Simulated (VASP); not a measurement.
# Nb2O5: band structure with LAK

The system is Nb2O5.

```
CELL_PARAMETERS angstrom
3.09110 -2.62631 0.00000
3.09110 2.62631 0.00000
-2.80016 0.00000 5.13074
ATOMIC_POSITIONS crystal
Nb 0.15030 0.22909 0.29506
Nb 0.77091 0.84970 0.70494
O 0.36268 0.79107 0.35373
O 0.76211 0.88408 0.03605
O 0.11592 0.23789 0.96395
O 0.20893 0.63732 0.64627
O 0.71714 0.28286 0.50000
```

The cell comes from a database or a generator and needn't be the stable form of this composition.

- Program: VASP 6.6.1
- Task: band structure
- Functional: LAK
- Potentials or basis: VASP PAW PBE potentials, release 64 (Nb_sv, O)
- Cutoff: 520 eV
- k mesh: 7 × 7 × 5
- Occupations: fermi-dirac, width 0.05 eV
- Spin: no spin polarisation
- Further INCAR settings: ALGO = Normal; EDIFF = 1e-07

| Quantity | Value |
| --- | --- |
| Pressure | -5.7 GPa |
| Largest force | 0.772 eV/Å |
| Band gap on the k mesh | 2.33 eV, indirect (least direct gap 2.79 eV) |
| Band gap along the path | 2.28 eV, indirect (least direct gap 2.79 eV) |

Forces in eV/Å, atoms in the order of the input:
```
Nb   0.026 -0.483 -0.403
Nb  -0.026 -0.483  0.403
O    0.291  0.389  0.174
O    0.638 -0.015 -0.434
O   -0.638 -0.015  0.434
O   -0.291  0.389 -0.174
O    0.000  0.217  0.000
```

Stress tensor (GPa, compression positive):
```
-4.81  0.00  0.86
 0.00 -5.21  0.00
 0.86  0.00 -7.11
```

Levels at the corners of the path, in eV from the valence-band top:
```
point  band 24  band 25  band 26  band 27  band 28  band 29  band 30  band 31  band 32  band 33
    X    -1.74    -1.52    -1.34    -1.09    -0.61     2.95     3.49     3.79     4.24     4.63
    Γ    -1.91    -1.71    -1.42    -1.07     0.00     3.35     3.48     3.81     4.22     4.42
    Γ    -1.91    -1.71    -1.42    -1.07     0.00     3.35     3.48     3.81     4.22     4.42
    Y    -1.92    -1.65    -0.88    -0.78    -0.67     2.28     3.33     3.76     4.33     5.08
    L    -1.81    -1.78    -1.21    -0.56    -0.30     2.61     2.92     3.28     3.86     4.69
    Γ    -1.91    -1.71    -1.42    -1.07     0.00     3.35     3.48     3.81     4.22     4.41
    Γ    -1.91    -1.71    -1.42    -1.07     0.00     3.35     3.48     3.81     4.22     4.41
    Z    -1.74    -1.52    -1.34    -1.09    -0.61     2.95     3.49     3.79     4.24     4.62
    N    -1.98    -1.40    -1.18    -0.50    -0.28     2.63     2.74     3.58     4.27     4.53
    Γ    -1.91    -1.71    -1.42    -1.07     0.00     3.35     3.48     3.81     4.22     4.45
    Γ    -1.91    -1.71    -1.42    -1.07     0.00     3.35     3.48     3.81     4.22     4.41
    M    -1.82    -1.64    -1.08    -0.86    -0.81     3.55     3.66     3.72     4.37     4.59
    R    -1.92    -1.65    -0.88    -0.78    -0.67     2.28     3.33     3.76     4.33     5.00
    Γ    -1.91    -1.71    -1.42    -1.07     0.00     3.35     3.48     3.81     4.22     4.41
```

Wall time 23 min on 1 thread of Intel(R) Xeon(R) Platinum 8488C (Sapphire Rapids), with other jobs on the host, peak memory 0.39 GiB.

Caveat: the PAW data sets were made with another functional, which shifts forces and pressure a little.
